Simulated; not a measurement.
# NaCSN: field gradients as cell or settings change

Aim: follow the field gradients at the nuclei of NaCSN through further changes. The cell is a COD entry. Its positions were relaxed in an earlier run. Planned: a check of ecutwfc with dr2_threshold with xc; a check of kind with precision; a check of method with width; z stretched by -2 %.

Method: DFT, PBE, plane-wave PAW, default files, scalar-relativistic, as far as a step names no other.

1 further run of the same task is left out (it didn't finish).

**1. Starting point**

Symmetry: Pnma, No. 62, orthorhombic system. The conventional cell has a = 13.380 Å, b = 4.090 Å, c = 5.660 Å, α = 90.00°, β = 90.00°, γ = 90.00°. Around Na (site symmetry m) lie 3 N at 2.43 to 2.58 Å. Around C (site symmetry m) lie 1 N at 1.19 Å. S (site symmetry m) has 1 C at 1.64 Å as nearest neighbours. Around N (site symmetry m) lie 1 C at 1.19 Å.

Coordinates:

```
CELL_PARAMETERS angstrom
13.38000 0.00000 0.00000
0.00000 4.09000 0.00000
0.00000 0.00000 5.66000
ATOMIC_POSITIONS crystal
Na 0.39495 0.25000 0.93746
Na 0.10505 0.75000 0.43746
Na 0.89495 0.25000 0.56254
Na 0.60505 0.75000 0.06254
C 0.11591 0.25000 0.87392
C 0.38409 0.75000 0.37392
C 0.61591 0.25000 0.62608
C 0.88409 0.75000 0.12608
S 0.18511 0.25000 0.11227
S 0.31489 0.75000 0.61227
S 0.68511 0.25000 0.38773
S 0.81489 0.75000 0.88773
N 0.06685 0.25000 0.69924
N 0.43315 0.75000 0.19924
N 0.56685 0.25000 0.80076
N 0.93315 0.75000 0.30076
```

The earlier run gave: gap on the mesh 4.16 eV, largest force 0.010 eV/Å, pressure 0.5 GPa.

Site by site (atoms counted from 1):

| site | atoms | first shell | V_zz (10²¹ V/m²) | η | C_Q (MHz) |
| --- | --- | --- | --- | --- | --- |
| Na | 1, 2, 3, 4 | 3 N at 2.43–2.58 Å, 3 S at 2.95–2.98 Å | 0.44 | 0.88 | 1.10 (²³Na) |
| C | 5, 6, 7, 8 | 1 N at 1.19 Å, 1 S at 1.64 Å, angle 179°; also 2 Na at 3.21 Å | -3.23 | 0.05 | – |
| S | 9, 10, 11, 12 | 1 C at 1.64 Å; also 3 Na at 2.95–2.98 Å | 22.0 | 0.04 | -36.9 (³³S) |
| N | 13, 14, 15, 16 | 1 C at 1.19 Å; also 3 Na at 2.43–2.58 Å | -3.86 | 0.05 | -1.91 (¹⁴N) |

V_zz is the principal component of the electric field gradient with the largest magnitude, η = (V_xx − V_yy)/V_zz and C_Q = eQV_zz/h. Quadrupole moments are those of Pyykkö's year-2017 table. A dash under C_Q marks elements without a common quadrupolar isotope.

**2. Trying other settings (basis.ecutwfc = 700 eV, scf.convergence.dr2_threshold = 1e-05, hamiltonian.xc = revpbe)**

input.yaml

```yaml
crystal:
  lattice:
    - [13.38, 0.0, 0.0]
    - [0.0, 4.09, 0.0]
    - [0.0, 0.0, 5.66]
  atoms:
    - { symbol: Na, position: [0.3949500345, 0.25, 0.9374644271] }
    - { symbol: Na, position: [0.1050499655, 0.75, 0.4374644271] }
    - { symbol: Na, position: [0.8949500345, 0.25, 0.5625355729] }
    - { symbol: Na, position: [0.6050499655, 0.75, 0.0625355729] }
    - { symbol: C, position: [0.1159088875, 0.25, 0.8739179806] }
    - { symbol: C, position: [0.3840911125, 0.75, 0.3739179806] }
    - { symbol: C, position: [0.6159088875, 0.25, 0.6260820194] }
    - { symbol: C, position: [0.8840911125, 0.75, 0.1260820194] }
    - { symbol: S, position: [0.1851087898, 0.25, 0.1122663135] }
    - { symbol: S, position: [0.3148912102, 0.75, 0.6122663135] }
    - { symbol: S, position: [0.6851087898, 0.25, 0.3877336865] }
    - { symbol: S, position: [0.8148912102, 0.75, 0.8877336865] }
    - { symbol: "N", position: [0.0668487763, 0.25, 0.6992367179] }
    - { symbol: "N", position: [0.4331512237, 0.75, 0.1992367179] }
    - { symbol: "N", position: [0.5668487763, 0.25, 0.8007632821] }
    - { symbol: "N", position: [0.9331512237, 0.75, 0.3007632821] }
kpoints:
  mp_grid: { grid: [2, 5, 4] }
scf:
  occupations: { method: fermi_dirac, width: 0.02 }
  convergence: { dr2_threshold: 1.0e-05 }
hamiltonian:
  xc: revpbe
  pseudopotentials: { kind: paw }
output:
  forces: true
  stress: true
  populations: true
  efg:
    quadrupole_moments_barn: { Na: 0.104, S: -0.0694, "N": 0.02044 }
    contact_densities: true
basis:
  ecutwfc: "700 eV"
```

Started as:

```bash
> dft run input.yaml --threads 1 --pin off --max-ram 3072MiB --backend cpu --events-out ev --progress --plain --runs-dir out
```

Log:

```text
Warning: scf.convergence.dr2_threshold = 1e-5 eV is looser than this run's default, which is 1e-7 eV or tighter. The error in the forces grows as the threshold's square root, so leave the key out unless less accurate forces are enough
Warning: output.stress: scf.convergence.dr2_threshold = 1e-5 eV is looser than the 1.6e-9 eV advised for a printed stress (1e-10 eV for each atom of the cell: 16). What an SCF threshold leaves in a stress goes as its square root, and in the free energy as the threshold itself, and one threshold admits the most on a small cell: of the crystals measured, under no hybrid functional and no lock of the moments, on runs that ended without the residual-converged pass, on stresses that held no estimate of that error, the worst erred by over 100 MPa in a component at 1e-7 eV an atom and by under 5 at 1e-10. Set scf.convergence.dr2_threshold to 1.6e-9 eV or tighter. The threshold is an SCF's pass mark: one that does not reach it within its budget of iterations ends unconverged, or closes short of it on a stop that the run arms, and scf.convergence.dr2_threshold's page says what that costs each kind of run
Warning: RAYON_NUM_THREADS=1 ignored (pool sized by the plan → 1); use --threads N
Engine: dft, aarch64-unknown-linux-gnu
Pseudopotentials: kind: paw
Pseudopotential: Na, paw, valence charge 9, recommended cutoff 420 eV (normal), Na.paw
Pseudopotential: C, paw, valence charge 4, recommended cutoff 420 eV (normal), C.paw
Pseudopotential: S, paw, valence charge 6, recommended cutoff 420 eV (normal), S.paw
Pseudopotential: N, paw, valence charge 5, recommended cutoff 420 eV (normal), N.paw
Functional definition: revPBE
  parameter kappa = 1.245
  parameter beta = 0.06672455060314922
  exchange = pbe_x(kappa = kappa, mu = beta*pi^2/3)
  correlation = pbe_c(beta = beta)
Crystal: 16 atoms, lattice volume = 309.739 Å³
Basis set: ecut = 700 eV, 13009 PW (Γ), exchange–correlation on 240×72×100 points (8 copies of the dense FFT grid, shifted against one another)
Bands: 64, of which v1, the nominal top of the filled ones, is band 48 counted from 1 (47 counted from 0)
Symmetry: 8 space group operations
Space group: Pnma (ITA 62), of the structure as read, at distance tolerance 6.8e-5 Å
k-points: 18 of 40
Non-local potential: Na, projectors of the file, l = 0: 3, l = 1: 2, l = 2: 1
Non-local potential: C, projectors of the file, l = 0: 2, l = 1: 2, l = 2: 1
Non-local potential: S, projectors of the file, l = 0: 2, l = 1: 2, l = 2: 2
Non-local potential: N, projectors of the file, l = 0: 2, l = 1: 2, l = 2: 1
PAW form: soft (Blöchl's): semilocal exchange-correlation on the pseudo side does not see the compensation charge
PAW frozen core: Na, regenerated for the run's functional, and the local potential with it (the file was generated under x = pbe(κ = 0.804, μ = 0.2195149727645171), c = pbe(β = 0.06672455060314922))
PAW frozen core: C, regenerated for the run's functional, and the local potential with it (the file was generated under x = pbe(κ = 0.804, μ = 0.2195149727645171), c = pbe(β = 0.06672455060314922))
PAW frozen core: S, regenerated for the run's functional, and the local potential with it (the file was generated under x = pbe(κ = 0.804, μ = 0.2195149727645171), c = pbe(β = 0.06672455060314922))
PAW frozen core: N, regenerated for the run's functional, and the local potential with it (the file was generated under x = pbe(κ = 0.804, μ = 0.2195149727645171), c = pbe(β = 0.06672455060314922))
PAW one-centre angular grid: Na, 110 points (default); XC on 64 Gauss nodes
PAW one-centre angular grid: C, 110 points (default); XC on 64 Gauss nodes
PAW one-centre angular grid: S, 110 points (default); XC on 64 Gauss nodes
PAW one-centre angular grid: N, 110 points (default); XC on 64 Gauss nodes
Initial density: superposition of atomic densities (neutral atoms: chi_scale 0, normalization atom), corrected by the library's trained network
Initial wavefunctions: pseudopotential atomic-orbital guess
Functional: x = revpbe(κ = 1.245, μ = 0.2195149727645171), c = pbe(β = 0.06672455060314922)
SCF iter   1: F=—  HF=-12126.125849 eV  |F-HF|=—  |Δ(HF+E_count)|=         —  Δρ=2.59e-3  dr2=1.73e-2  ethr=1.77e-3  ⟨swp⟩=6.6  Hψ=4864  notcnv=0  defer=5
preconditioner: auto → Resta (q_TF=auto, 2.244 Å⁻¹)  ε∞=3.0  [insulator: Δε(μ)=4.267 eV  Ē_g=11.951 eV  σ=0.020 eV  W_gap=1.00  n_scr=62 (ndim 8)  ℏωp=16.9 eV  f_vac=0.093  D(μ)=0.00/eV (n_scr^D=0)  ε∞_Penn≈3.0]
SCF iter   2: F=—  HF=-12126.125275 eV  |F-HF|=—  |Δ(HF+E_count)|=   5.73e-4  Δρ=1.22e-3  dr2=5.26e-3  ethr=1.80e-5  ⟨swp⟩=2.0  Hψ=2244  notcnv=0  defer=168
SCF iter   3: F=—  HF=-12126.129782 eV  |F-HF|=—  |Δ(HF+E_count)|=   4.51e-3  Δρ=7.01e-4  dr2=1.64e-3  ethr=5.48e-6  ⟨swp⟩=2.0  Hψ=1536  notcnv=0  defer=168
SCF iter   4: F=—  HF=-12126.130156 eV  |F-HF|=—  |Δ(HF+E_count)|=   3.73e-4  Δρ=2.78e-4  dr2=2.36e-4  ethr=1.70e-6  ⟨swp⟩=2.0  Hψ=1565  notcnv=0  defer=168
SCF iter   5: F=—  HF=-12126.130181 eV  |F-HF|=—  |Δ(HF+E_count)|=   2.54e-5  Δρ=9.35e-5  dr2=2.23e-5  ethr=2.46e-7  ⟨swp⟩=2.0  Hψ=1353  notcnv=0  defer=168
SCF iter   6: F=-12126.130244 eV  HF=-12126.130236 eV  |F-HF|=7.53e-6  |Δ(HF+E_count)|=   5.51e-5  Δρ=2.85e-5  dr2=2.02e-6  ethr=1.04e-8  ⟨swp⟩=10.2  Hψ=5501  notcnv=0
SCF 1 converged in 6 iterations: F = -12126.130244 eV  dr2 = 2.02e-6
SCF converged after 6 iterations
Free energy (F): -12126.130244 eV
Harris-Foulkes:  -12126.130236 eV  (|F-HF|=7.53e-6)
Internal energy: -12126.130244 eV  (E = F + TS)
E sigma→0 (E₀):  -12126.130244 eV
Fermi energy:    3.718851 eV
--- Per-component energies (eV) ---
  E_band       = -1169.557592
  E_kinetic    = 1779.442375
  E_local      = -8298.722170  (includes V_loc(G=0)·N_el)
  E_nonlocal   = 869.155158
  E_hartree    = 2920.349755
  E_xc         = -973.062715
  E_vxc        = -1082.924008  (∫ρ·V_xc dr)
  E_paw        = -4383.270565  (= ΣΔE_a)
  E_vpaw       = -277.255468  (= ΣTr[D̂ρ^β])
  E_aug_tail   = 0.000023  (compensation charges beyond the density's cutoff)
  E_ewald      = -4039.737833
  E_core_change = -0.284273  (= ΣΔE_core)
  E_smearing   = -0.000000  (= −TS)
  E_closure    = -0.000000  (closes the sum)
  Σ components = -12126.130244   (vs F -12126.130244, Δ=0.00e0)
--- Forces (eV/Å), atoms counted from 1 ---
  atom   1  Na    -0.03627860     0.00000000    -0.00915968
  atom   2  Na     0.03627860     0.00000000    -0.00915968
  atom   3  Na    -0.03627860     0.00000000     0.00915968
  atom   4  Na     0.03627860     0.00000000     0.00915968
  atom   5  C      0.03335665     0.00000000     0.09276454
  atom   6  C     -0.03335665     0.00000000     0.09276454
  atom   7  C      0.03335665     0.00000000    -0.09276454
  atom   8  C     -0.03335665     0.00000000    -0.09276454
  atom   9  S      0.02863085     0.00000000     0.04288838
  atom  10  S     -0.02863085     0.00000000     0.04288838
  atom  11  S      0.02863085     0.00000000    -0.04288838
  atom  12  S     -0.02863085     0.00000000    -0.04288838
  atom  13  N     -0.06752873     0.00000000    -0.10092991
  atom  14  N      0.06752873     0.00000000    -0.10092991
  atom  15  N     -0.06752873     0.00000000     0.10092991
  atom  16  N      0.06752873     0.00000000     0.10092991
  max |Σ_I F_I| component: 1.39e-17 eV/Å
--- Stress (GPa, compression-positive) ---
        2.341587       0.000000       0.000000
        0.000000       1.819569       0.000000
        0.000000       0.000000       2.275543
  P = ⅓ Tr σ = 2.1456 GPa (21.456 kbar)
--- PAW observables at the nuclei: V_zz in 10²¹ V/m², potentials from the cell's mean, atoms counted from 1 ---
  atom   1  Na V_zz =    +0.442326   η = 0.8545   by run symmetry: allowed   C_q = +1.1123 MHz
            electrostatic potential = -974.587842 V   contact ρ = 5910.043210 e/Å³
  atom   2  Na V_zz =    +0.442326   η = 0.8545   by run symmetry: allowed   C_q = +1.1123 MHz
            electrostatic potential = -974.587842 V   contact ρ = 5910.043210 e/Å³
  atom   3  Na V_zz =    +0.442326   η = 0.8545   by run symmetry: allowed   C_q = +1.1123 MHz
            electrostatic potential = -974.587842 V   contact ρ = 5910.043210 e/Å³
  atom   4  Na V_zz =    +0.442326   η = 0.8545   by run symmetry: allowed   C_q = +1.1123 MHz
            electrostatic potential = -974.587842 V   contact ρ = 5910.043210 e/Å³
  atom   5  C  V_zz =    -3.231971   η = 0.0470   by run symmetry: allowed
            electrostatic potential = -408.052683 V   contact ρ = 871.344474 e/Å³
  atom   6  C  V_zz =    -3.231971   η = 0.0470   by run symmetry: allowed
            electrostatic potential = -408.052683 V   contact ρ = 871.344474 e/Å³
  atom   7  C  V_zz =    -3.231971   η = 0.0470   by run symmetry: allowed
            electrostatic potential = -408.052683 V   contact ρ = 871.344474 e/Å³
  atom   8  C  V_zz =    -3.231971   η = 0.0470   by run symmetry: allowed
            electrostatic potential = -408.052683 V   contact ρ = 871.344474 e/Å³
  atom   9  S  V_zz =   +22.223330   η = 0.0382   by run symmetry: allowed   C_q = -37.2926 MHz
            electrostatic potential = -1627.788564 V   contact ρ = 19779.837256 e/Å³
  atom  10  S  V_zz =   +22.223330   η = 0.0382   by run symmetry: allowed   C_q = -37.2926 MHz
            electrostatic potential = -1627.788564 V   contact ρ = 19779.837256 e/Å³
  atom  11  S  V_zz =   +22.223330   η = 0.0382   by run symmetry: allowed   C_q = -37.2926 MHz
            electrostatic potential = -1627.788564 V   contact ρ = 19779.837256 e/Å³
  atom  12  S  V_zz =   +22.223330   η = 0.0382   by run symmetry: allowed   C_q = -37.2926 MHz
            electrostatic potential = -1627.788564 V   contact ρ = 19779.837256 e/Å³
  atom  13  N  V_zz =    -3.797064   η = 0.0480   by run symmetry: allowed   C_q = -1.8766 MHz
            electrostatic potential = -508.696803 V   contact ρ = 1419.031751 e/Å³
  atom  14  N  V_zz =    -3.797064   η = 0.0480   by run symmetry: allowed   C_q = -1.8766 MHz
            electrostatic potential = -508.696803 V   contact ρ = 1419.031751 e/Å³
  atom  15  N  V_zz =    -3.797064   η = 0.0480   by run symmetry: allowed   C_q = -1.8766 MHz
            electrostatic potential = -508.696803 V   contact ρ = 1419.031751 e/Å³
  atom  16  N  V_zz =    -3.797064   η = 0.0480   by run symmetry: allowed   C_q = -1.8766 MHz
            electrostatic potential = -508.696803 V   contact ρ = 1419.031751 e/Å³
--- Band table (eV; the first three rows and the last of 18) ---
  k-point 0: bands = ["-48.6447", "-48.6447", "-48.6434", "-48.6434", "-20.4531", "-20.4526", "-20.4520", "-20.4519", "-20.4378", "-20.4376", "-20.4342", "-20.4340", "-20.4254", "-20.4253", "-20.4206", "-20.4193", "-15.5122", "-15.4915", "-15.4532", "-15.4360", "-11.7532", "-11.7330", "-11.5926", "-11.5809", "-4.5826", "-4.5483", "-4.3962", "-4.3701", "-2.7613", "-2.5483", "-2.2065", "-2.1436", "-2.0920", "-2.0873", "-2.0404", "-1.9710", "-1.9465", "-1.8158", "-1.8056", "-1.7499", "0.0621", "0.4498", "0.6995", "1.1331", "1.3236", "1.3401", "1.5610", "1.5900", "6.1418", "6.5461", "6.5627", "6.6577", "6.7282", "6.7990", "7.0101", "7.1390", "7.1397", "7.2528", "7.3122", "7.4795", "7.9306", "8.6641", "8.9179", "8.9530"]
  k-point 1: bands = ["-48.6447", "-48.6447", "-48.6434", "-48.6434", "-20.4534", "-20.4531", "-20.4521", "-20.4521", "-20.4378", "-20.4376", "-20.4341", "-20.4340", "-20.4254", "-20.4253", "-20.4204", "-20.4195", "-15.4969", "-15.4817", "-15.4537", "-15.4421", "-11.7469", "-11.7213", "-11.6349", "-11.6136", "-4.5001", "-4.4317", "-4.3578", "-4.3217", "-2.7692", "-2.6605", "-2.4416", "-2.3913", "-2.0500", "-2.0231", "-1.9916", "-1.9619", "-1.9397", "-1.9274", "-1.8493", "-1.8366", "0.4457", "0.7766", "0.8663", "1.2302", "1.2877", "1.3939", "1.4537", "1.5651", "6.1477", "6.3242", "6.3899", "6.4789", "6.7667", "6.8311", "6.8412", "7.0562", "7.1488", "7.1656", "7.3241", "7.3880", "8.3822", "8.3874", "8.7400", "9.0606"]
  k-point 2: bands = ["-48.6447", "-48.6447", "-48.6434", "-48.6434", "-20.4536", "-20.4536", "-20.4523", "-20.4523", "-20.4377", "-20.4377", "-20.4341", "-20.4341", "-20.4253", "-20.4253", "-20.4199", "-20.4199", "-15.4697", "-15.4697", "-15.4582", "-15.4582", "-11.7077", "-11.7077", "-11.6790", "-11.6790", "-4.3484", "-4.3484", "-4.2944", "-4.2944", "-2.8954", "-2.8954", "-2.4215", "-2.4215", "-2.1584", "-2.1584", "-1.9664", "-1.9664", "-1.9217", "-1.9217", "-1.8768", "-1.8768", "0.9252", "0.9252", "1.2106", "1.2106", "1.3216", "1.3216", "1.4725", "1.4725", "5.8450", "5.8450", "6.2853", "6.2853", "6.8677", "6.8677", "7.0924", "7.0924", "7.1324", "7.1324", "7.5059", "7.5059", "8.1139", "8.1139", "9.1822", "9.1822"]
  k-point 17: bands = ["-48.6441", "-48.6441", "-48.6437", "-48.6437", "-20.4500", "-20.4500", "-20.4484", "-20.4484", "-20.4471", "-20.4471", "-20.4442", "-20.4442", "-20.4254", "-20.4254", "-20.4215", "-20.4215", "-15.4424", "-15.4424", "-15.4388", "-15.4388", "-11.6325", "-11.6325", "-11.6238", "-11.6238", "-4.2250", "-4.2250", "-4.2126", "-4.2126", "-2.6544", "-2.6544", "-2.5553", "-2.5553", "-2.2738", "-2.2738", "-2.2606", "-2.2606", "-2.1049", "-2.1049", "-2.0918", "-2.0918", "0.4688", "0.4688", "0.5018", "0.5018", "1.2052", "1.2052", "1.2697", "1.2697", "6.2136", "6.2136", "6.3433", "6.3433", "6.3679", "6.3679", "6.4524", "6.4524", "7.9699", "7.9699", "8.0169", "8.0169", "9.0987", "9.0987", "9.2849", "9.2849"]
--- Löwdin populations: 16 sites ---
  site symbol       q [e]
     0     Na      8.2675
     1     Na      8.2675
     2     Na      8.2675
     3     Na      8.2675
     4      C      3.9604
     5      C      3.9604
     6      C      3.9604
     7      C      3.9604
     8      S      6.1714
     9      S      6.1714
    10      S      6.1714
    11      S      6.1714
    12      N      5.4387
    13      N      5.4387
    14      N      5.4387
    15      N      5.4387
  spilling = 0.006749 (of n_electrons = 96.000000)
```

It took 70 s on 1 thread of an Arm CPU, shared host; peak memory 1 GiB.

State: gap on the mesh 4.25 eV, largest force 0.121 eV/Å, pressure 2.1 GPa.

Beside the values of step 1 (V_zz in 10²¹ V/m²):

```
site          atoms  V_zz, PBE relaxed  V_zz, new settings  η, PBE relaxed  η, new settings
  Na     1, 2, 3, …               0.44                0.44            0.88             0.85
   C     5, 6, 7, …              -3.23               -3.23            0.05             0.05
   S   9, 10, 11, …               22.0                22.2            0.04             0.04
   N  13, 14, 15, …              -3.86               -3.80            0.05             0.05
```

The sizes of the gradients above 0.15 moved by 1.0 % in the median, 1.7 % at the site that moves most (small gradients counted from 0.15; N, -3.862 to -3.797). The functional changed as well, so this is no test of the settings alone.

[end of part 1 of 4]
